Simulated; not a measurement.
## ZrRh, one cell by several methods

```xyz
2
Lattice="3.2950 0.0000 0.0000 0.0000 3.2950 0.0000 0.0000 0.0000 3.2950" Properties=species:S:1:pos:R:3 pbc="T T T"
Zr    1.6475    1.6475    1.6475
Rh    0.0000    0.0000    0.0000
```

Atoms are numbered in the order listed.

Conventional cell: a = 3.295 Å, b = 3.295 Å, c = 3.295 Å, α = 90.00°, β = 90.00°, γ = 90.00°. Zr (atom 1) is surrounded by 8 Rh at 2.85 Å. Around Rh (atom 2) lie 8 Zr at 2.85 Å.

The cell is COD entry 1523579, as deposited and not checked against the literature; nothing was relaxed.

Spin polarisation is left out, and whether a magnetic state lies lower isn't shown here.

Methods: DFT, PBE, PAW with the program's default frozen-core files, scalar-relativistic; DFT, PBE, all-electron PAW with datasets made for the crystal, scalar-relativistic; DFT, PBE, all-electron LAPW, scalar-relativistic.

For PAW: a Γ-centred 11×11×11 k mesh, Fermi–Dirac smearing of 0.05 eV, cutoff 420 eV, no spin polarisation. The crystal-made all-electron datasets (AE datasets) take a cutoff of 260 eV at this cell. LAPW targets a basis error of 1 meV/atom. The runs share mesh, smearing and spin set-up. Plane-wave (PAW) pressures include the program's estimate of the Pulay term.

Stress and pressure are positive in compression.

Levels count from the Fermi level.

| quantity | PAW | AE datasets | LAPW |
| --- | --- | --- | --- |
| pressure (GPa) | 0.10 | 0.10 | 0.10 |
| highest filled level at Γ (eV) | -2.286 | -2.286 | -2.286 |
| lowest empty level at Γ (eV) | 1.072 | 1.074 | 1.074 |
| highest filled level at X (eV) | -1.184 | -1.185 | -1.185 |
| lowest empty level at X (eV) | 0.195 | 0.195 | 0.195 |

PAW's pressure differs from the LAPW value by about 0.01 GPa or less.

Time and hardware: 3 timed runs behind this (inputs of 2 atoms) needed 13 to 31 s of wall time each, on one thread (processor not recorded). The program was a development build.
